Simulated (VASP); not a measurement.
**AlCu: single point with PBEsol**

Crystal: AlCu.

```xyz
2
Lattice="3.1284 0.0000 0.0000 0.0000 3.1284 0.0000 0.0000 0.0000 3.1284" Properties=species:S:1:pos:R:3 pbc="T T T"
Al    0.0000    0.0000    0.0000
Cu    1.5642    1.5642    1.5642
```

The cell comes from a database or a generator and needn't be the stable form of this composition.

The cell isn't the ideal one: strained and moved within the space group.

```
Program                : VASP 6.6.1
Task                   : single point
Functional             : PBEsol
Potentials or basis    : VASP PAW PBE potentials, release 64 (Al, Cu)
Cutoff                 : 520 eV
k mesh                 : 14 × 14 × 14
Occupations            : gaussian, width 0.1 eV
Spin                   : no spin polarisation
Dipole correction      : no
Further INCAR settings : ALGO = Normal; EDIFF = 1e-07; NBANDS = 14
```

* Pressure: -13.6 GPa
* Band gap on the k mesh: none (metal or under the smearing width)

Levels at points of the mesh, in eV from the Fermi level:
| k point | band 4 | band 5 | band 6 | band 7 | band 8 | band 9 | band 10 | band 11 |
| --- | --- | --- | --- | --- | --- | --- | --- | --- |
| (0.00, 0.00, 0.00) | -3.35 | -3.35 | -3.35 | 3.63 | 3.63 | 3.63 | 6.23 | 6.23 |
| (0.50, 0.00, 0.00) | -3.71 | -3.71 | -3.31 | -2.75 | 7.23 | 7.69 | 7.69 | 7.73 |
| (0.50, 0.50, 0.00) | -3.61 | -3.12 | -3.12 | -3.04 | -0.71 | -0.37 | 9.10 | 12.21 |
| (0.50, 0.50, 0.50) | -3.03 | -3.03 | 1.09 | 1.11 | 1.11 | 1.11 | 2.04 | 2.04 |

It took 24 s on 1 thread of AMD EPYC 9R45 96-Core Processor (Zen 5) (shared host), peak memory 0.14 GiB.

Caveat: the PAW data sets were made with another functional, which shifts forces and pressure a little.
